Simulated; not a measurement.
**Debugging a calculation of Ti6O**

Someone meant to compute Ti6O with PBE, plane waves and PAW and wrote this input.

```yaml
crystal:
  lattice:
    - [5.1299998608, 0.0, 0.0]
    - [-2.5649999304, 4.4427102009, 0.0]
    - [0.0, 0.0, 4.74]
  atoms:
    - { symbol: Ti, position: [0.333, 0.0, 0.25] }
    - { symbol: Ti, position: [0.0, 0.333, 0.25] }
    - { symbol: Ti, position: [0.667, 0.667, 0.25] }
    - { symbol: Ti, position: [0.0, 0.667, 0.75] }
    - { symbol: Ti, position: [0.667, 0.0, 0.75] }
    - { symbol: Ti, position: [0.333, 0.333, 0.75] }
    - { symbol: O, position: [0.0, 0.0, 0.0] }
basis:
  ecutwfc: 420
kpoints:
  mp_grid: { grid: [12, 12, 8] }
hamiltonian:
  xc: pbe
scf:
  occupations: { method: fixed }
output:
  forces: true
  stress: true
  eigenvalues: true
```

Command:

```bash
dft run input.yaml --threads 2 --pin off --max-ram 5120MiB --backend cpu --events-out ev --progress --plain --runs-dir out
```

Output, shortened (HF is the Harris–Foulkes energy, dr2 the density residual in eV):

```text
Pseudopotential: Ti, paw, valence charge 12, recommended cutoff 420 eV (normal)
Pseudopotential: O, paw, valence charge 6, recommended cutoff 420 eV (normal)
Crystal: 7 atoms, lattice volume = 108.030 Å³
Basis set: ecut = 420 eV, 2097 PW (Γ), exchange–correlation on 72×72×64 points (8 copies of the dense FFT grid, shifted against one another)
Bands: 47, of which v1, the nominal top of the filled ones, is band 39 counted from 1 (38 counted from 0)
Symmetry: 12 space group operations
Space group: P-31m (ITA 162), of the structure as read, at distance tolerance 4.8e-5 Å
k-points: 131 of 1152
Initial density: superposition of atomic densities, corrected by the library's trained network
SCF iter   1: HF=-15568.456698 eV  Δρ=6.72e-3  dr2=3.47e-2
SCF iter   2: HF=-15568.450738 eV  Δρ=3.19e-3  dr2=9.19e-3
SCF iter   3: HF=-15568.449937 eV  Δρ=1.17e-3  dr2=1.63e-3
SCF iter   4: HF=-15568.449739 eV  Δρ=3.36e-4  dr2=1.30e-4
SCF iter   5: HF=-15568.449725 eV  Δρ=1.06e-4  dr2=9.85e-6
SCF iter   6: HF=-15568.449912 eV  Δρ=3.51e-5  dr2=9.29e-7
SCF iter   7: F=-15568.449912 eV  HF=-15568.449912 eV  Δρ=7.38e-6  dr2=5.74e-8
WARN: a fill by count may have filled part of one level: at k-index 1 the highest filled band, 13.692912 eV, and the lowest empty band, 13.692912 eV, stand 1.421e-14 eV apart, within the solve's uncertainty, 3.162e-4 eV. If they are one level, whatever splits it, however little, can move the result …
SCF 1 converged in 7 iterations: F = -15568.449912 eV  dr2 = 5.74e-8
SCF converged after 7 iterations
Free energy (F): -15568.449912 eV
E sigma→0 (E₀):  -15568.449912 eV
Fermi energy:    13.821910 eV
--- Forces (eV/Å), atoms counted from 1 ---
  atom   1  Ti    -0.04342514    -0.00000000     0.45764042
  atom   2  Ti     0.02171257    -0.03760728     0.45764042
  atom   3  Ti     0.02171257     0.03760728     0.45764042
  atom   4  Ti    -0.02171257     0.03760728    -0.45764042
  atom   5  Ti     0.04342514     0.00000000    -0.45764042
  atom   6  Ti    -0.02171257    -0.03760728    -0.45764042
  atom   7  O     -0.00000000     0.00000000     0.00000000
--- Stress (GPa, compression-positive) ---
        0.246557      -0.000000      -0.000000
       -0.000000       0.246557      -0.000000
        0.000000      -0.000000      -0.906871
  P = ⅓ Tr σ = -0.1379 GPa (-1.379 kbar)
```

**Question.** The run finished without an error. What is wrong all the same?

**Answer.** The fault is fixed occupations on a metal. Bands cross the Fermi level, so no fixed count of filled bands holds at every k-point. The cure is a smearing.

Mended input, as a difference:

```diff
 scf:
-  occupations: { method: fixed }
+  occupations: { method: gaussian, width: 0.1 }
```

The mended run converges, with a largest force of 0.486 eV/Å, a pressure of -0.23 GPa. The faulty run's energy lay 14.5 meV per atom higher. The faulty run also carried warnings: band overlap at count; metallic iterate.

The mended run took 50 s on 2 threads of Intel(R) Xeon(R) Processor @ 2.50GHz (Skylake/Cascade Lake), on a shared host, peak memory 0.73 GiB.